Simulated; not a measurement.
Mg2Ge: the effect of functional

The system is Mg2Ge.

```xyz
3
Lattice="0.0000 3.2515 3.2515 3.2515 0.0000 3.2515 3.2515 3.2515 0.0000" Properties=species:S:1:pos:R:3 pbc="T T T"
Ge    0.0000    0.0000    0.0000
Mg    4.8773    4.8773    4.8773
Mg    1.6258    1.6258    1.6258
```

The cell isn't the ideal one: volume scaled by 1.06.

Alike in all runs:

```yaml
Program: an electronic-structure code
Task: single point
Potentials_or_basis: built-in PAW
k_mesh: 7 × 7 × 7
Occupations: fermi-dirac, width 0.05 eV
Spin: no spin polarisation
```

```csv
functional,cutoff,gap on the mesh (eV),pressure (GPa)
r2SCAN,500 eV (not typed: the program's choice for these potentials),0.62,-3.1
LDA,420 eV (not typed: the program's choice for these potentials),?,?
PBEsol,420 eV (not typed: the program's choice for these potentials),0.27,-3.0
```

**Question.** What does the run with functional LDA give?

**Answer.** gap on the mesh 0.32 eV; pressure -4.7 GPa.

Caveats: odd divisions of the mesh miss points on the zone boundary, where band edges often lie, so the gap on the mesh can be too wide; the PAW data sets come from PBE, with cores solved anew for the run's functional, which leaves a small shift of forces and pressure.

A k mesh can miss the band edges.

Runs at the PBE level aren't shown here.

Wall times with 3 atoms in the input: LDA single point, 1.6 s; PBEsol single point, 1.6 s; r2SCAN single point, 4.4 s. They ran on 2 threads of Arm Neoverse N1. The times give a sense of scale, and aren't a controlled comparison. The hosts were shared, and the program was a development build.
